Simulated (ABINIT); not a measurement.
# LiCl (Fm-3m) in ABINIT: a series of runs, part 2 of 2

ABINIT 10.8.3 (patched build).

## Step 3: Band structure, LDA

The input, run.abi:

```
# Datasets: ground state, then fixed potential
ndtset 2

# Pseudopotentials
pp_dirpath "./"
pseudos "Cl.LDA_PW-JTH.xml, Li.LDA_PW-JTH.xml"

# Structure
acell 6.8542870774 6.8542870774 6.8542870774
rprim
     0.0000000000     0.7071067812     0.7071067812
     0.7071067812     0.0000000000     0.7071067812
     0.7071067812     0.7071067812     0.0000000000
ntypat 2
znucl 17 3
natom 2
typat 1 2
xred
     0.5000000000     0.5000000000     0.5000000000
     0.0000000000     0.0000000000     0.0000000000

# Plane-wave basis
ecut 680.284656 eV
pawecutdg 47.0

# Exchange and correlation
ixc 7

# Bands and occupations
occopt 3
tsmear 0.05 eV

# SCF cycle
nstep 100

# Output
iomode 3
prtwf 0
prteig 0
prtebands 0
prtden1 1
prtvha1 1
prtvclmb1 1
prtpot1 1

# Dataset 1
kptopt1 1
ngkpt1 9 9 9
nshiftk1 1
shiftk1 0.0 0.0 0.0
nband1 9
tolvrs1 1.0e-9

# Dataset 2: bands along G-X-W-K-G-L-U-W-L-K
iscf2 -2
getden2 1
nband2 13
nbdbuf2 2
tolwfr2 1.0e-12
kptopt2 -9
ndivsm2 8
prteig2 1
kptbounds2
     0.0000000000     0.0000000000     0.0000000000
     0.5000000000     0.0000000000     0.5000000000
     0.5000000000     0.2500000000     0.7500000000
     0.3750000000     0.3750000000     0.7500000000
     0.0000000000     0.0000000000     0.0000000000
     0.5000000000     0.5000000000     0.5000000000
     0.6250000000     0.2500000000     0.6250000000
     0.5000000000     0.2500000000     0.7500000000
     0.5000000000     0.5000000000     0.5000000000
     0.3750000000     0.3750000000     0.7500000000
```

Potentials or basis: JTH PAW LDA v2.0.

On the command line:

```bash
> abinit run.abi > log 2>&1
```

run.abo:

```text
.Version 10.8.3 of ABINIT
 DATASET    1 : space group Fm -3 m (#225); Bravais cF (face-center cubic)
================================================================================
 Values of the parameters that define the memory need for DATASET  1.
     intxc =       0    ionmov =       0      iscf =      17    lmnmax =       9
     lnmax =       5     mgfft =      32  mpssoang =       2    mqgrid =    3001
     natom =       2  nloc_mem =       2    nspden =       1   nspinor =       1
    nsppol =       1      nsym =      48    n1xccc =       1    ntypat =       2
    occopt =       3   xclevel =       1
       mpw =        1372          nfft =       32768          nkpt =          35
 PAW method is used; the additional fine FFT grid is defined by:
   mgfftf=        45    nfftf =     91125
================================================================================
================================================================================

 DATASET    2 : space group Fm -3 m (#225); Bravais cF (face-center cubic)
================================================================================
 Values of the parameters that define the memory need for DATASET  2.
     intxc =       0    ionmov =       0      iscf =      -2    lmnmax =       9
     lnmax =       5     mgfft =      32  mpssoang =       2    mqgrid =    3001
     natom =       2  nloc_mem =       2    nspden =       1   nspinor =       1
    nsppol =       1      nsym =      48    n1xccc =       1    ntypat =       2
    occopt =       3   xclevel =       1
[... 1212 lines left out ...]
  -1.54907   -0.47607   -0.00250    0.00616    0.00616    0.25175    0.40857    0.43299
[... 386 lines left out ...]
  -1.54893   -0.45149   -0.08121   -0.05088   -0.01277    0.29691    0.36721    0.39979
   0.41671    0.53677    0.60193    0.66323    0.77305
 kpt# 136, nband= 13, wtk=  1.00000, kpt=  0.4018  0.4018  0.6964 (reduced coord)
  -1.54893   -0.45072   -0.07988   -0.05533   -0.01479    0.29739    0.37333    0.40788
   0.41185    0.52789    0.60341    0.66916    0.77908
 kpt# 137, nband= 13, wtk=  1.00000, kpt=  0.3929  0.3929  0.7143 (reduced coord)
  -1.54893   -0.45006   -0.07970   -0.05776   -0.01666    0.29722    0.37499    0.41156
   0.41573    0.52045    0.60628    0.67432    0.76439
 kpt# 138, nband= 13, wtk=  1.00000, kpt=  0.3839  0.3839  0.7321 (reduced coord)
  -1.54892   -0.44954   -0.08090   -0.05785   -0.01836    0.29681    0.37164    0.41540
   0.42316    0.51495    0.61059    0.67802    0.75417
 kpt# 139, nband= 13, wtk=  1.00000, kpt=  0.3750  0.3750  0.7500 (reduced coord)
  -1.54892   -0.44920   -0.08291   -0.05612   -0.01985    0.29641    0.36572    0.41999
   0.43003    0.51189    0.61631    0.67975    0.74280

== END DATASET(S) ==============================================================
================================================================================

 -outvars: echo values of variables after computation  --------
            acell      6.8542870774E+00  6.8542870774E+00  6.8542870774E+00 Bohr
           etotal1    -2.2714106627E+01
            fcart1    -0.0000000000E+00 -0.0000000000E+00 -0.0000000000E+00
                      -0.0000000000E+00 -0.0000000000E+00 -0.0000000000E+00
            rprim      0.0000000000E+00  7.0710678120E-01  7.0710678120E-01
                       7.0710678120E-01  0.0000000000E+00  7.0710678120E-01
                       7.0710678120E-01  7.0710678120E-01  0.0000000000E+00
           strten1     1.0887424454E-04  1.0887424454E-04  1.0887424454E-04
                       0.0000000000E+00  0.0000000000E+00  0.0000000000E+00
           xangst      2.5647699983E+00  2.5647699983E+00  2.5647699983E+00
                       0.0000000000E+00  0.0000000000E+00  0.0000000000E+00
             xred      5.0000000000E-01  5.0000000000E-01  5.0000000000E-01
                       0.0000000000E+00  0.0000000000E+00  0.0000000000E+00
 Calculation completed.
```

What came out:

| Item | Value |
| --- | --- |
| Free energy | -618.0823 eV |
| Pressure | -3.2 GPa |
| Band gap on the k mesh | 5.98 eV, direct |
| Band gap along the path | 5.98 eV, indirect (least direct gap 5.98 eV) |
| Valence electrons inside the program's atomic spheres | Cl 4.33; Li 2.04 |

Levels at the corners of the path, in eV from the valence-band top:
```csv
point,band 1,band 2,band 3,band 4,band 5,band 6,band 7,band 8,band 9,band 10
Γ,-42.47,-13.35,-0.01,-0.01,-0.01,5.98,11.59,11.59,11.59,14.12
X,-42.47,-12.51,-3.00,-1.14,-1.14,7.57,7.96,12.09,13.73,13.73
W,-42.47,-12.52,-2.20,-2.20,-1.10,9.26,9.76,10.11,10.11,15.53
K,-42.47,-12.54,-2.57,-1.85,-0.86,7.75,9.63,11.11,11.38,13.61
Γ,-42.47,-13.35,-0.01,-0.01,-0.01,5.98,11.59,11.59,11.59,14.12
L,-42.47,-12.77,-2.90,-0.26,-0.26,6.38,9.14,9.14,12.66,16.57
U,-42.47,-12.54,-2.57,-1.85,-0.86,7.75,9.63,11.11,11.38,13.61
W,-42.47,-12.52,-2.20,-2.20,-1.10,9.26,9.76,10.11,10.11,15.53
L,-42.47,-12.77,-2.90,-0.26,-0.26,6.38,9.14,9.14,12.66,16.57
K,-42.47,-12.54,-2.57,-1.85,-0.86,7.75,9.63,11.11,11.38,13.61
```

## Step 4: Equation of state, LDA

The input, run.abi:

```
ndtset 7
getwfk -1
scalecart1 3*0.9795861087
scalecart2 3*0.9864848297
scalecart3 3*0.9932883884
scalecart4 3*1.0000000000
scalecart5 3*1.0066227096
scalecart6 3*1.0131594038
scalecart7 3*1.0196128224

pp_dirpath "./"
pseudos "Cl.LDA_PW-JTH.xml, Li.LDA_PW-JTH.xml"

acell 3.6271325184 3.6271325184 3.6271325184 Angstrom
rprim
     0.0000000000     0.7071067812     0.7071067812
     0.7071067812     0.0000000000     0.7071067812
     0.7071067812     0.7071067812     0.0000000000
ntypat 2
znucl 17 3
natom 2
typat 1 2
xred
     0.5000000000     0.5000000000     0.5000000000
     0.0000000000     0.0000000000     0.0000000000

ecut 25.0
pawecutdg 47.0

kptopt 1
ngkpt 9 9 9
nshiftk 1
shiftk 0.0 0.0 0.0

ixc 7

nband 9
occopt 3
tsmear 0.00183747

nstep 100
tolvrs 1.0e-9

iomode 3
prtwf 1
prtden 0
prteig 0
prtebands 0
enunit 1
```

On the command line:

```bash
> abinit run.abi > log 2>&1
```

The run converged. Its results:

* Equilibrium volume: 15.34 Å³/atom (rough: see the caveat)
* Bulk modulus: 37 GPa (rough)

Energy against volume, from the lowest point:
```tsv
volume (Å³/atom)	energy (meV/atom)
15.859	0.00
16.196	3.15
16.534	7.78
16.871	13.63
17.209	20.63
17.546	28.72
17.883	37.84
```

Caveat: pressures at fixed basis lie under the slope of the energies; the fit is doubtful: noisy points or a state that changes with volume; the minimum lies near or beyond the end of the volumes run.

## Step 5: Band structure, revPBE

The input, run.abi:

```
# Datasets: ground state, then fixed potential
ndtset 2

# Pseudopotentials
pp_dirpath "./"
pseudos "Cl.GGA_PBE-JTH.xml, Li.GGA_PBE-JTH.xml"

# Structure
acell 3.6271325184 3.6271325184 3.6271325184 Angstrom
rprim
     0.0000000000     0.7071067812     0.7071067812
     0.7071067812     0.0000000000     0.7071067812
     0.7071067812     0.7071067812     0.0000000000
ntypat 2
znucl 17 3
natom 2
typat 1 2
xred
     0.5000000000     0.5000000000     0.5000000000
     0.0000000000     0.0000000000     0.0000000000

# Plane-wave basis
ecut 25.0
pawecutdg 47.0

# Exchange and correlation
ixc 14

# Bands and occupations
occopt 3
tsmear 0.05 eV

# SCF cycle
nstep 100

# Output
iomode 3
prtwf 0
prteig 0
prtebands 0
prtden1 1

# Dataset 1
kptopt1 1
ngkpt1 9 9 9
nshiftk1 1
shiftk1 0.0 0.0 0.0
nband1 9
tolvrs1 1.0e-9

# Dataset 2: bands along G-X-W-K-G-L-U-W-L-K
iscf2 -2
getden2 1
nband2 13
nbdbuf2 2
tolwfr2 1.0e-12
kptopt2 -9
ndivsm2 5
prteig2 1
kptbounds2
     0.0000000000     0.0000000000     0.0000000000
     0.5000000000     0.0000000000     0.5000000000
     0.5000000000     0.2500000000     0.7500000000
     0.3750000000     0.3750000000     0.7500000000
     0.0000000000     0.0000000000     0.0000000000
     0.5000000000     0.5000000000     0.5000000000
     0.6250000000     0.2500000000     0.6250000000
     0.5000000000     0.2500000000     0.7500000000
     0.5000000000     0.5000000000     0.5000000000
     0.3750000000     0.3750000000     0.7500000000
```

Potentials or basis: JTH PAW PBE v2.0.

On the command line:

```bash
> abinit run.abi > log 2>&1
```

The run converged. Its results:

| Item | Value |
| --- | --- |
| Free energy | -619.6517 eV |
| Pressure | 2.1 GPa |
| Band gap on the k mesh | 6.52 eV, direct |
| Band gap along the path | 6.52 eV, direct |
| Valence electrons inside the program's atomic spheres | Cl 4.36; Li 2.04 |

Levels at the corners of the path, in eV from the valence-band top:
```
point  band 1  band 2  band 3  band 4  band 5  band 6  band 7  band 8  band 9  band 10
    Γ  -43.68  -13.39    0.00    0.00    0.00    6.52   11.87   11.87   11.87    14.38
    X  -43.68  -12.59   -2.85   -1.09   -1.09    7.97    8.37   12.63   14.35    14.35
    W  -43.68  -12.60   -2.08   -2.08   -1.05    9.61   10.28   10.52   10.52    16.05
    K  -43.68  -12.62   -2.44   -1.75   -0.82    8.19   10.00   11.57   11.84    14.16
    Γ  -43.68  -13.39    0.00    0.00    0.00    6.52   11.87   11.87   11.87    14.38
    L  -43.68  -12.83   -2.78   -0.26   -0.26    6.92    9.58    9.58   13.15    16.67
    U  -43.68  -12.62   -2.44   -1.75   -0.82    8.19   10.00   11.57   11.84    14.16
    W  -43.68  -12.60   -2.08   -2.08   -1.05    9.61   10.28   10.52   10.52    16.05
    L  -43.68  -12.83   -2.78   -0.26   -0.26    6.92    9.58    9.58   13.15    16.67
    K  -43.68  -12.62   -2.44   -1.75   -0.82    8.19   10.00   11.57   11.84    14.16
```

Caveat: the PAW data sets were made with another functional, which shifts forces and pressure a little.

## Step 6: The runs side by side

| task | level | potentials or basis | gap on the mesh (eV) | pressure (GPa) |
| --- | --- | --- | --- | --- |
| equation of state | BLYP+D2 | JTH PAW PBE v2.0 | - | - |
| band structure | LDA | JTH PAW LDA v2.0 | 5.98 | -3.2 |
| equation of state | LDA | JTH PAW LDA v2.0 | - | - |
| band structure | revPBE | JTH PAW PBE v2.0 | 6.52 | 2.1 |

Alike in all rows: no spin polarisation; cell as given; k mesh 9 × 9 × 9; cutoff (eV) 680; smearing fermi-dirac 0.05 eV.

Caveats: pressures at fixed basis lie under the slope of the energies (some runs); the PAW data sets were made with another functional, which shifts forces and pressure a little (some runs); the fit is doubtful: noisy points or a state that changes with volume (some runs); the minimum lies near or beyond the end of the volumes run (some runs).

Absolute energies hang on the potentials; compare differences alone.
